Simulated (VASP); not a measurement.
Crystal: Eu2O3.

```
Eu O
1.0
     3.78830    0.00000    0.00000
    -1.89415    3.28076    0.00000
     0.00000    0.00000    5.82084
Eu O
2 3
Direct
  0.33333 0.66667 0.24244
  0.66667 0.33333 0.75756
  0.33333 0.66667 0.65110
  0.66667 0.33333 0.34890
  0.00000 0.00000 0.00000
```

Measurements of this composition are mostly on another form, of space group No. 206.

| Item | Value |
| --- | --- |
| Program | VASP 6.6.1 |
| Task | relaxation of cell and atoms |
| Functional | PBEsol |
| Dispersion | rVV10 |
| Potentials or basis | VASP PAW PBE potentials, release 64 (Eu, O) |
| Cutoff | 600 eV |
| k mesh | 6 × 6 × 4 |
| Occupations | fermi-dirac, width 0.05 eV |
| Spin | collinear spin, ferromagnetic start |
| Starting moments | [7.0, 7.0, 0.0, 0.0, 0.0] μB |

At the start: pressure -5.2 GPa; volume 14.47 Å³/atom.

Where does the relaxation end?

Over 10 steps the energy falls by 9.8 meV/atom and the volume is 13.93 Å³/atom (-3.8 %); space group P-3m1 (No. 164, to 0.05 Å); moment 12.00 μB per cell.

The path:
| step | energy change (eV) | largest force (eV/Å) | pressure (GPa) | volume (Å³) |
| --- | --- | --- | --- | --- |
| 1 | 0.0000 | 0.2292 | -5.24 | 72.34 |
| 2 | -0.0091 | 0.4155 | 5.25 | 67.50 |
| 3 | -0.0469 | 0.1171 | -0.06 | 69.73 |
| 4 | -0.0482 | 0.0557 | -0.04 | 69.62 |
| 5 | -0.0484 | 0.0328 | 0.00 | 69.57 |
| 6 | -0.0486 | 0.0181 | 0.07 | 69.57 |
| 7 | -0.0487 | 0.0172 | 0.18 | 69.55 |
| 8 | -0.0487 | 0.0119 | -0.02 | 69.63 |
| 9 | -0.0487 | 0.0118 | 0.03 | 69.63 |
| 10 | -0.0488 | 0.0071 | 0.03 | 69.63 |

Final structure:
```
Eu O
1.0
     3.73139    0.00000    0.00000
    -1.86570    3.23148    0.00000
     0.00000    0.00000    5.77474
Eu O
2 3
Direct
  0.33333 0.66667 0.24301
  0.66667 0.33333 0.75699
  0.33333 0.66667 0.64856
  0.66667 0.33333 0.35144
  0.00000 0.00000 0.00000
```

Caveat: the PAW data sets were made with another functional, which shifts forces and pressure a little; without U or exact exchange the f levels are misplaced, which can close gaps and shift moments and volumes.

Cost: the VASP run behind this (5 atoms in its input) took 28 min on one MPI rank of Intel Xeon 6975P-C (Granite Rapids). Launch command: `mpirun -np 1 vasp_std > vasp.out`. The host was shared with other jobs, which can slow a run.
